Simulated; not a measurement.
# TiNi (Pm-3m): elastic constants with PBEsol

Aim: the elastic constants of TiNi with PBEsol.

All numbers are computed with an electronic-structure code; they aren't measurements. Logs are shortened: lines on timing, memory, paths and dates and some standing lists are left out, and cuts for length are marked.

### 1 The crystal as given

It takes space group Pm-3m (No. 221, cubic). Conventional cell: a = 2.988 Å, b = 2.988 Å, c = 2.988 Å, α = 90.00°, β = 90.00°, γ = 90.00°. Ni (site symmetry m-3m) has 8 Ti at 2.59 Å as nearest neighbours. Ti (site symmetry m-3m) is surrounded by 8 Ni at 2.59 Å.

The cell comes from a database or a generator and needn't be the stable form of this composition.

### 2 Elastic constants, PBEsol, collinear spin, ferromagnetic start

The input, input.yaml:

```yaml
crystal:
  lattice:
    - [2.98806613, 0.0, 0.0]
    - [0.0, 2.98806613, 0.0]
    - [0.0, 0.0, 2.98806613]
  atoms:
    - { symbol: Ni, position: [0.0, 0.0, 0.0], spin: 1.0 }
    - { symbol: Ti, position: [0.5, 0.5, 0.5], spin: 1.0 }
kpoints:
  mp_grid: { grid: [7, 7, 7] }
scf:
  occupations: { method: fermi_dirac, width: 0.05 }
hamiltonian:
  xc: pbesol
  pseudopotentials: { kind: all_electron, lapw: { basis_error: 0.001 } }
magnetization:
  spin_polarized: true
output:
  forces: true
  stress: true
elastic:
  mode: relaxed_ion
  stencil: two_point
```

Potentials or basis: all-electron LAPW, scalar-relativistic.

Run with:

```
$ dft run input.yaml --threads 2 --pin off --max-ram 6144MiB --backend cpu --events-out ev --progress --plain --runs-dir out
```

Standard output:

```text
Warning: RAYON_NUM_THREADS=2 ignored (pool sized by the plan → 2); use --threads N
LAPW: plane waves up to 8.834 Å⁻¹, error target 1.0e-3 eV per atom; small_component_spin mean_spin; Ti in spheres of 1.243 Å, 18 of its electrons in bands, Dirac shells []; Ni in spheres of 1.267 Å, 18 of its electrons in bands, Dirac shells [] (how accurate: hamiltonian.pseudopotentials.lapw.basis_error, Limitations)
Engine: dft, x86_64-unknown-linux-gnu
Pseudopotentials: kind: all_electron
Pseudopotential: Ni, LAPW, valence charge 18, lapw/all_electron/scalar/gaussian/Ni, Koelling and Harmon's equation, gaussian nucleus
Pseudopotential: Ti, LAPW, valence charge 18, lapw/all_electron/scalar/gaussian/Ti, Koelling and Harmon's equation, gaussian nucleus
Functional definition: PBEsol
  exchange = pbesol_x
  correlation = pbesol_c
Crystal: 2 atoms, lattice volume = 26.679 Å³
Basis set: ecut = 297.3226728198516 eV, 305 PW (Γ), exchange–correlation at level 2
Bands: 23, of which v1, the nominal top of the filled ones, is band 18 counted from 1 (17 counted from 0)
Symmetry: 48 space group operations
Space group: Pm-3m (ITA 221), of the structure as read, at distance tolerance 3.0e-5 Å
Magnetic group: BNS 221.92 (UNI 1594), of the structure as read, at distance tolerance 3.0e-5 Å
k-points: 20 of 343
Non-local potential: Ni, projectors of the file, none
Non-local potential: Ti, projectors of the file, none
Initial density: superposition of atomic densities (chi_scale 0.1, normalization cell)
Starting moments: Σ|m| = 2 μB on 2 of 2 sites
Initial wavefunctions: plane waves of lowest kinetic energy (no species holds an atomic orbital)
Functional: x = pbesol(κ = 0.804, μ = 0.12345679012345678), c = pbesol(β = 0.046)
SCF 1 converged in 13 iterations: F = -64556.452251 eV  dr2 = 2.24e-14
Bands: 22, of which v1, the nominal top of the filled ones, is band 18 counted from 1 (17 counted from 0)
Initial density: read from a saved state, or passed on in memory by an earlier SCF of this step, an earlier step, the calling program or the single point that the run made first
Stability of the state it starts from, as read at its close in the collinear treatment: not read negative (Ritz values of 1 − χ₀K, real part plus size of imaginary part, from 0.38 to 0.41, by its mixing steps under the symmetry group of the SCF that read it); its run was given moments
iter 1 solved again at ethr=1.21e-8 eV; its pass at ethr=1.00e-1 eV (dr2=4.37e-6 eV) is discarded
SCF iter   1: F=—  HF=-64556.452251 eV  |F-HF|=—  |Δ(HF+E_count)|=         —  Δρ=3.41e-8 (↑3.41e-8 ↓3.41e-8)  dr2=5.04e-13  dr2_m=0.00e0  M=0.000 μB ∫|m|=0.000 μB  β_m=0.30  ethr=1.21e-8  ⟨swp⟩=5.5  Hψ=3986  notcnv=0
eigensolver tolerance schedule: the retry pair's looser diagonalisation over-reported the residual by 8660891.04 of it (diagonalisation noise at an unbounded share of the residual, at the tolerance the schedule requests for it); recorded, not acted on — ethr = c·dr2/N_el stays at c = 1.0e-1
preconditioner: auto → none  [insulator: Δε(μ)=0.179 eV  Ē_g=4.073 eV  σ=0.050 eV  W_gap=0.58  n_scr=6 (ndim 8)  ℏωp=26.9 eV  f_vac=0.000  D(μ)=2.21/eV (n_scr^D=26)  ε∞_Penn≈44.6]
SCF iter   2: F=—  HF=-64556.452251 eV  |F-HF|=—  |Δ(HF+E_count)|=   1.23e-8  Δρ=6.49e-8 (↑6.49e-8 ↓6.49e-8)  dr2=6.61e-12  dr2_m=0.00e0  M=0.000 μB ∫|m|=0.000 μB  β_m=0.30  ethr=8.43e-12 (applied; sched 1.00e-12)  ⟨swp⟩=4.0  Hψ=1732  notcnv=0
SCF iter   3: F=—  HF=-64556.452251 eV  |F-HF|=—  |Δ(HF+E_count)|=  3.64e-11  Δρ=1.21e-7 (↑1.21e-7 ↓1.21e-7)  dr2=2.71e-11  dr2_m=0.00e0  M=0.000 μB ∫|m|=0.000 μB  β_m=0.19  ethr=6.27e-12 (applied; sched 1.00e-12)  ⟨swp⟩=2.0  Hψ=1337  notcnv=0
SCF iter   4: F=—  HF=-64556.452251 eV  |F-HF|=—  |Δ(HF+E_count)|=  7.28e-11  Δρ=2.93e-8 (↑2.93e-8 ↓2.93e-8)  dr2=1.55e-12  dr2_m=0.00e0  M=0.000 μB ∫|m|=0.000 μB  β_m=0.31  ethr=6.27e-12 (applied; sched 1.00e-12)  ⟨swp⟩=2.0  Hψ=1337  notcnv=0
SCF iter   5: F=—  HF=-64556.452251 eV  |F-HF|=—  |Δ(HF+E_count)|=  5.09e-11  Δρ=8.04e-9 (↑8.04e-9 ↓8.04e-9)  dr2=6.78e-14  dr2_m=0.00e0  M=0.000 μB ∫|m|=0.000 μB  β_m=0.66  ethr=6.27e-12 (applied; sched 1.00e-12)  ⟨swp⟩=2.0  Hψ=1337  notcnv=0
SCF iter   6: F=—  HF=-64556.452251 eV  |F-HF|=—  |Δ(HF+E_count)|=  8.00e-11  Δρ=4.62e-9 (↑4.62e-9 ↓4.62e-9)  dr2=2.22e-14  dr2_m=0.00e0  M=0.000 μB ∫|m|=0.000 μB  β_m=0.79  ethr=6.27e-12 (applied; sched 1.00e-12)  ⟨swp⟩=2.0  Hψ=1337  notcnv=0
SCF iter   7: F=—  HF=-64556.452251 eV  |F-HF|=—  |Δ(HF+E_count)|=  2.91e-11  Δρ=2.70e-9 (↑2.70e-9 ↓2.70e-9)  dr2=5.17e-15  dr2_m=0.00e0  M=0.000 μB ∫|m|=0.000 μB  β_m=0.89  ethr=6.27e-12 (applied; sched 1.00e-12)  ⟨swp⟩=2.0  Hψ=1337  notcnv=0
SCF iter   8: F=—  HF=-64556.452251 eV  |F-HF|=—  |Δ(HF+E_count)|=  6.55e-11  Δρ=1.55e-9 (↑1.55e-9 ↓1.55e-9)  dr2=1.51e-15  dr2_m=0.00e0  M=0.000 μB ∫|m|=0.000 μB  β_m=0.93  ethr=6.27e-12 (applied; sched 1.00e-12)  ⟨swp⟩=2.0  Hψ=1337  notcnv=0
SCF iter   9: F=-64556.452251 eV  HF=-64556.452251 eV  |F-HF|=2.18e-11  |Δ(HF+E_count)|=  7.28e-12  Δρ=8.42e-10 (↑8.42e-10 ↓8.42e-10)  dr2=4.40e-16  dr2_m=0.00e0  M=0.000 μB ∫|m|=0.000 μB  ethr=6.27e-12 (applied; sched 1.00e-12)  ⟨swp⟩=2.0  Hψ=1337  notcnv=0
SCF 2 converged in 9 iterations: F = -64556.452251 eV  dr2 = 4.40e-16
Crystal: 2 atoms, lattice volume = 26.626 Å³
Basis set: ecut = 297.7197649440944 eV, 305 PW (Γ), exchange–correlation at level 2
Symmetry: 16 space group operations
k-points: 40 of 343
Initial density: handed on by an earlier stage of this run
Initial wavefunctions: plane waves of lowest kinetic energy (no species holds an atomic orbital; no wavefunctions were taken with the density)
iter 1 solved again at ethr=1.02e-7 eV; its pass at ethr=1.00e-1 eV (dr2=3.68e-5 eV) is discarded
SCF iter   1: F=—  HF=-64556.453279 eV  |F-HF|=—  |Δ(HF+E_count)|=         —  Δρ=1.49e-4 (↑1.49e-4 ↓1.49e-4)  dr2=3.63e-5  dr2_m=0.00e0  M=0.000 μB ∫|m|=0.000 μB  β_m=0.30  ethr=1.02e-7  ⟨swp⟩=4.7  Hψ=7505  notcnv=0
preconditioner: auto → none  [insulator: Δε(μ)=0.169 eV  Ē_g=4.079 eV  σ=0.050 eV  W_gap=0.55  n_scr=6 (ndim 8)  ℏωp=26.9 eV  f_vac=0.000  D(μ)=2.20/eV (n_scr^D=26)  ε∞_Penn≈44.6]
[... 44 lines left out ...]
iter 3 solved again at ethr=3.73e-12 eV; its pass at ethr=2.18e-9 eV (dr2=1.34e-9 eV) is discarded
SCF iter   3: F=—  HF=-64556.452234 eV  |F-HF|=—  |Δ(HF+E_count)|=   3.90e-7  Δρ=1.63e-6 (↑1.63e-6 ↓1.63e-6)  dr2=1.35e-9  dr2_m=0.00e0  M=0.000 μB ∫|m|=0.000 μB  β_m=0.66  ethr=5.15e-12 (applied; sched 3.73e-12)  ⟨swp⟩=2.8  Hψ=7470  notcnv=0
SCF iter   4: F=—  HF=-64556.452234 eV  |F-HF|=—  |Δ(HF+E_count)|=   2.50e-9  Δρ=2.04e-6 (↑2.04e-6 ↓2.04e-6)  dr2=7.64e-9  dr2_m=0.00e0  M=0.000 μB ∫|m|=0.000 μB  β_m=0.48  ethr=6.46e-12 (applied; sched 3.73e-12)  ⟨swp⟩=2.9  Hψ=4356  notcnv=0  recentre
SCF iter   5: F=—  HF=-64556.452234 eV  |F-HF|=—  |Δ(HF+E_count)|=  4.66e-10  Δρ=1.85e-6 (↑1.85e-6 ↓1.85e-6)  dr2=5.98e-9  dr2_m=0.00e0  M=0.000 μB ∫|m|=0.000 μB  β_m=0.32  ethr=6.46e-12 (applied; sched 3.73e-12)  ⟨swp⟩=2.6  Hψ=4326  notcnv=0
SCF iter   6: F=—  HF=-64556.452234 eV  |F-HF|=—  |Δ(HF+E_count)|=   2.11e-9  Δρ=3.06e-7 (↑3.06e-7 ↓3.06e-7)  dr2=5.67e-11  dr2_m=0.00e0  M=0.000 μB ∫|m|=0.000 μB  β_m=0.42  ethr=6.27e-12 (applied; sched 3.73e-12)  ⟨swp⟩=2.0  Hψ=4279  notcnv=0
SCF iter   7: F=—  HF=-64556.452234 eV  |F-HF|=—  |Δ(HF+E_count)|=  1.53e-10  Δρ=9.42e-8 (↑9.42e-8 ↓9.42e-8)  dr2=3.90e-12  dr2_m=0.00e0  M=0.000 μB ∫|m|=0.000 μB  β_m=0.58  ethr=6.27e-12 (applied; sched 1.00e-12)  ⟨swp⟩=2.0  Hψ=4279  notcnv=0
SCF iter   8: F=—  HF=-64556.452234 eV  |F-HF|=—  |Δ(HF+E_count)|=  5.82e-11  Δρ=7.19e-9 (↑7.19e-9 ↓7.19e-9)  dr2=4.16e-14  dr2_m=0.00e0  M=0.000 μB ∫|m|=0.000 μB  β_m=0.72  ethr=6.27e-12 (applied; sched 1.00e-12)  ⟨swp⟩=2.0  Hψ=4279  notcnv=0
SCF iter   9: F=-64556.452234 eV  HF=-64556.452234 eV  |F-HF|=1.46e-11  |Δ(HF+E_count)|=  5.09e-11  Δρ=1.10e-9 (↑1.10e-9 ↓1.10e-9)  dr2=1.65e-15  dr2_m=0.00e0  M=0.000 μB ∫|m|=0.000 μB  ethr=6.27e-12 (applied; sched 1.00e-12)  ⟨swp⟩=2.0  Hψ=4279  notcnv=0
SCF 6 converged in 9 iterations: F = -64556.452234 eV  dr2 = 1.65e-15
SCF converged after 9 iterations
Magnetization: 0.0000 μB (18.0000 up, 18.0000 down)
Absolute magnetization: 0.0000 μB (∫|ρ↑−ρ↓|)
Spin contamination: 0.0000 ħ² per cell (⟨S²⟩ above its minimum at these occupations)
Per-site moments (μB) at R_I (Å): [(0.0, 1.26710226192326), (0.0, 1.2430066421380213)]
Free energy (F): -64556.452251 eV
Harris-Foulkes:  -64556.452251 eV  (|F-HF|=2.18e-11)
Internal energy: -64556.433707 eV  (E = F + TS)
E sigma→0 (E₀):  -64556.442979 eV
Entropy (-TS):   -0.018544 eV (-9.272 meV/atom)
Fermi energy:    16.674948 eV
--- Per-component energies (eV) ---
  E_band       = -2968.794808
  E_kinetic    = 65433.446794
  E_xc         = -2816.921837
  E_electrostatic = -127172.958664  (all electrons and nuclei)
  E_smearing   = -0.018544  (= −TS)
  E_closure    = 0.000000  (closes the sum)
  E_atoms      = -64540.700442  (free atoms, spherical and without spin; not in F)
  Σ components = -64556.452251   (vs F -64556.452251, Δ=0.00e0)
  Basis errors (estimates in eV, not in F): energy 2.1e-4 per atom: plane waves 1.9e-4 (1.0e-4 summed), levels above the bands 1.6e-30, relativity 1.3e-8, radial functions 1.9e-5, core shells 1.5e-7; eigenvalues (radial functions only) 8.0e-7; not estimated: angular momenta, meshes, grids; target (lapw.basis_error) 1.0e-3; muffin-tin radii Ti 1.243 Å, Ni 1.267 Å
--- Forces (eV/Å), atoms counted from 1 ---
  atom   1  Ni    -0.00000000    -0.00000000     0.00000000
  atom   2  Ti    -0.00000000     0.00000000     0.00000000
  max |Σ_I F_I| component: 5.26e-30 eV/Å
--- Stress (GPa, compression-positive) ---
       -3.274042      -0.000000       0.000000
       -0.000000      -3.274042       0.000000
        0.000000       0.000000      -3.274042
  P = ⅓ Tr σ = -3.2740 GPa (-32.740 kbar)
--- Band table (eV; the first three rows and the last of 40) ---
  k-point 0 ↑: bands = ["-421.7079", "-421.7079", "-421.7079", "-86.5868", "-47.1179", "-47.1179", "-47.1179", "-40.2466", "-16.4572", "-16.4572", "-16.4572", "8.7828", "12.7343", "12.7343", "14.6580", "14.6580", "14.6580", "17.1091", "17.1091", "19.2759", "19.2759", "19.2759"]
  k-point 1 ↑: bands = ["-421.7079", "-421.7079", "-421.7079", "-86.5867", "-47.1208", "-47.1176", "-47.1176", "-40.2402", "-16.5153", "-16.4529", "-16.4529", "9.1793", "12.8901", "12.8945", "14.6317", "14.6317", "14.7123", "16.9412", "17.1608", "18.7891", "18.7891", "19.2104"]
  k-point 2 ↑: bands = ["-421.7079", "-421.7079", "-421.7079", "-86.5863", "-47.1274", "-47.1171", "-47.1171", "-40.2257", "-16.6442", "-16.4432", "-16.4432", "10.2853", "13.1804", "13.3228", "14.5824", "14.5824", "14.8406", "16.4911", "17.0146", "17.9302", "17.9302", "19.0566"]
  k-point 19 ↓: bands = ["-421.7079", "-421.7079", "-421.7079", "-86.5846", "-47.1289", "-47.1289", "-47.1289", "-40.1594", "-16.6732", "-16.6725", "-16.6725", "13.6648", "13.8123", "13.8123", "14.3306", "14.4090", "14.4090", "15.6242", "15.6242", "19.5275", "19.5275", "22.6521"]
--- Elastic constants: 2 strain directions × 2 members + reference (group order 48) ---
  dense FFT box of the reference and of every strained cell: 18×18×18
  strains applied: 11, 23; error gains: componentwise 1.00 (the most a stress slope's error grows in a printed constant), spectral 1.73 (1 for all six strains in a standard setting)
  C = ∂σ_k/∂η_j (tension-positive GPa; Voigt order 11 22 33 23 13 12):
       230.526    129.290    129.290     -0.000     -0.000     -0.000
       129.290    230.526    129.290     -0.000     -0.000     -0.000
       129.290    129.290    230.526     -0.000     -0.000     -0.000
        -0.000     -0.000     -0.000     53.199      0.000      0.000
        -0.000     -0.000      0.000      0.000     53.199      0.000
        -0.000      0.000      0.000      0.000      0.000     53.199
  reference stress σ⁰ (GPa):      3.274      3.274      3.274      0.000      0.000      0.000
  no Pulay correction (none for the plane-wave cutoff is built on LAPW): the batch's stresses and constants are at fixed plane waves
  C* (energy form; C + prestress term) asymmetry max|C*_kj − C*_jk| = 8.527e-14 GPa — a small one proves nothing (zero by symmetry where the batch's group is 432, −43m or m−3m); a large one is finite-difference/SCF noise where every solve meets its electron count
  moduli (Voigt/Reuss/Hill, GPa): K = 163.04/163.04/163.04   G = 52.17/52.14/52.15   E = 141.38   ν = 0.355
  mechanically stable: yes (min eigenvalue of sym C = 53.20 GPa)
  where every solve meets its electron count the energy-path curvature estimates C_jj along a normal strain and C_jj − ¼(σ⁰_aa + σ⁰_bb) along a shear (ab), closely only under elastic.basis: deformed
  strain η (Voigt 11):  stress-route row diagonal C_11 = 230.53 GPa, energy-path curvature d²(F+E_count)/dδ²/Ω₀ = 230.53 GPa
         δ    σ_11 (GPa)             F (eV)   n_scf  n_hpsi   n_pw
    -2.000e-3       2.8111      -64556.4532644       9   31378    318   relax 0 steps, max|allowed force component| 1.03e-29 eV/Å
     2.000e-3       3.7332      -64556.4510841       9   31363    318   relax 0 steps, max|allowed force component| 7.89e-31 eV/Å
  strain η (Voigt 23):  stress-route row diagonal C_44 = 53.20 GPa, energy-path curvature d²(F+E_count)/dδ²/Ω₀ = 51.57 GPa
         δ    σ_23 (GPa)             F (eV)   n_scf  n_hpsi   n_pw
    -2.000e-3      -0.1064      -64556.4522339       9   51218    318   relax 0 steps, max|allowed force component| 3.94e-31 eV/Å
     2.000e-3       0.1064      -64556.4522339       9   51207    318   relax 0 steps, max|allowed force component| 1.18e-30 eV/Å
```

Wall time 18 s (2 threads of AMD EPYC 9R45 (Zen 5), shared host); peak memory 0.6 GiB.

What came out:

```yaml
Free_energy: -64556.4523 eV
Pressure: -3.3 GPa
Band_gap_on_the_k_mesh: none (metal or under the smearing width)
Net_moment: 0.00 μB per cell
Absolute_moment: 0.00 μB per cell
Elastic_constants_C11_C12_C44: 231, 129, 53 GPa
Voigt_bulk_modulus: 163 GPa
```

Elastic tensor in Voigt notation (GPa, in the Cartesian axes of the cell as first typed):
```
231 129 129   0   0   0
129 231 129   0   0   0
129 129 231   0   0   0
  0   0   0  53   0   0
  0   0   0   0  53   0
  0   0   0   0   0  53
```

Caveat: the k mesh is thin for a metal, which can move the energy by tens of meV per atom; a metal's response needs a denser mesh; the cell is more than 3 GPa from zero pressure, which shifts response properties; the program listed the state as in doubt; elastic constants of metals need much finer meshes, so these are rough.
